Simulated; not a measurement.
**Which way does CsBr + HCl ⇌ CsCl + HBr run?**

Plane-wave DFT with scalar-relativistic PAW potentials, cutoff 420 eV, Γ-centred meshes chosen by cell and gap, Gaussian smearing with energies taken to zero width. Every cell was relaxed (cell and atoms) in a run of its own, within the symmetry of its start. Functional: PBE.

Total energies hold large constants for each element; a whole number of eV per atom of each element is taken off below, which cancels in a balanced reaction.

| compound | lowest structure computed | structures tried | V (Å³/atom) | gap on mesh (eV) | E (eV per formula unit, common shift removed) |
| --- | --- | --- | --- | --- | --- |
| CsBr | Fm-3m | 4 | 50.01 | 4.29 | -3.5624 |
| HCl | Cmc2_1 | 6 | 25.08 | 5.96 | -1.3910 |
| CsCl | Fm-3m | 3 | 44.27 | 4.84 | -4.2292 |
| HBr | Cmc2_1 | 8 | 29.53 | 4.97 | -0.5646 |

**Question.** Work out the reaction energy at 0 K.

**Answer.** ΔE = E(CsCl) + E(HBr) − E(CsBr) − E(HCl) = 0.160 eV, or 15 kJ per mole of reaction (40 meV/atom). The left side is lower: Cs takes Br and H takes Cl. Pauling's electronegativities (Cs 0.79, H 2.2; Br 2.96, Cl 3.16) would pair Cs with Cl, the most ionic bond; the result goes the other way, so matching of sizes, lattice energies or covalent bonding outweigh it. All four are computed as solids; where they are solids at ordinary conditions entropy changes little, while the two hydrogen compounds are gases or liquids there; with one on each side their heats of sublimation and entropies cancel only in part. A lower structure that wasn't tried would shift the value, and mixed crystals may lie lower than either side. This functional puts CsBr lowest in Fm-3m, which isn't its usual phase at room temperature. This functional puts CsCl lowest in Fm-3m, which isn't its usual phase at room temperature.

Spin-orbit coupling is left out, which matters for the bands of heavy elements. Each cell of HBr, HCl holds molecules, and where no dispersion correction was added their binding is poorly described.

Timing: 4 timed runs behind this (PBE cell relaxation; inputs of 2 to 4 atoms) needed 2.7 to 82 s of wall time each, on 1 to 2 threads of various Arm Neoverse and Intel Xeon processors (where recorded). Launch command of the longest: `dft run input.yaml --threads 1 --pin off --max-ram 2560MiB --backend cpu --events-out ev --progress --plain --runs-dir out`. Some hosts were shared, and the program was a development build.
